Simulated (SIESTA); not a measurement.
## Ag3Pd4 in SIESTA: the effect of dispersion

Ag3Pd4, a slab with vacuum:

```
Pd Ag
1.0
     2.82389    0.00000    0.00000
    -1.41194    2.44556    0.00000
     0.00000    0.00000   28.90307
Pd Ag
4 3
Direct
  0.33333 0.66667 0.25949
  0.00000 0.00000 0.41983
  0.66667 0.33333 0.58017
  0.33333 0.66667 0.74051
  0.66667 0.33333 0.33966
  0.33333 0.66667 0.50000
  0.00000 0.00000 0.66034
```

Alike in all runs:

- Program: SIESTA 5.4.2
- Task: single point
- Functional: PBE
- Potentials or basis: PseudoDojo 0.4 standard (PBE files)
- Basis: DZP (energy shift 0.003 Ry; two zetas on semicore shells)
- Grid cutoff: 800 Ry
- Energy shift: 0.003 Ry
- k mesh: 11 × 11 × 1
- Occupations: fermi-dirac, width 0.05 eV
- Spin: no spin polarisation

```csv
dispersion,largest force (eV/Å)
none,0.14
D3,0.04
D3(BJ),0.04
D4,?
```

Q: What does the run with dispersion D4 give?

A: Largest force 0.03 eV/Å.

Timing: 4 timed runs behind this (inputs of 7 atoms) took 4.6 min of wall time each, on one thread of Arm Neoverse V1. Among them: PBE+D3 single point, 4.6 min; PBE+D4 single point, 4.6 min. Each time covers all that its run computed. The hosts were shared, so the times are rough.
